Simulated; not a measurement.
Runs of the program on PdPt. It takes space group R-3m (No. 166, trigonal). The conventional cell has a = 2.767 Å, b = 2.767 Å, c = 13.681 Å, α = 90.00°, β = 90.00°, γ = 120.00°. Around Pt (site symmetry -3m) lie 6 Pt at 2.77 Å and 6 Pd at 2.78 Å. Around Pd (site symmetry -3m) lie 6 Pd at 2.77 Å and 6 Pt at 2.78 Å. The cell comes from a database or a generator and needn't be the stable form of this composition.

| level | cutoff (eV) | gap on the mesh (eV) | pressure (GPa) | relaxed volume (Å³/atom) |
| --- | --- | --- | --- | --- |
| revPBE | 420 | none | 0.0 | 15.66 |
| r2SCAN | 500 | none | 0.0 | 15.05 |
| RPBE | 420 | none | 0.0 | (a) |
| PBEsol | 420 | none | 0.0 | 14.74 |
| LDA | 420 | none | 0.0 | 14.41 |
| PBE | 420 | none | 0.0 | 15.42 |
| BLYP | 420 | none | 0.0 | (b) |

Alike in all rows: task relaxation of cell and atoms; potentials or basis built-in PAW; no spin polarisation; cell relaxed; k mesh 11 × 11 × 11; smearing fermi-dirac 0.05 eV.

Task: Fill in the values left out.

Result: (a) 15.76; (b) 16.41.

Caveats: the plane-wave basis is chosen anew once the cell has moved, so the energies of steps on either side of that aren't comparable; the PAW data sets come from PBE, with cores solved anew for the run's functional, which leaves a small shift of forces and pressure (some runs).

A k mesh can miss the band edges, and the runs leave out spin-orbit coupling on Pd, Pt.

A gap of «none» marks a metal or a gap under the smearing width.

Wall time of the runs with 2 atoms in the input: BLYP cell relaxation, 14 s; RPBE cell relaxation, 14 s; PBEsol cell relaxation, 15 s; revPBE cell relaxation, 15 s; PBE cell relaxation, 16 s; LDA cell relaxation, 16 s; r2SCAN cell relaxation, 30 s. They ran on 2 threads of Arm Neoverse V2. Each time covers all that its run computed. The hosts were shared, and the program was a development build.
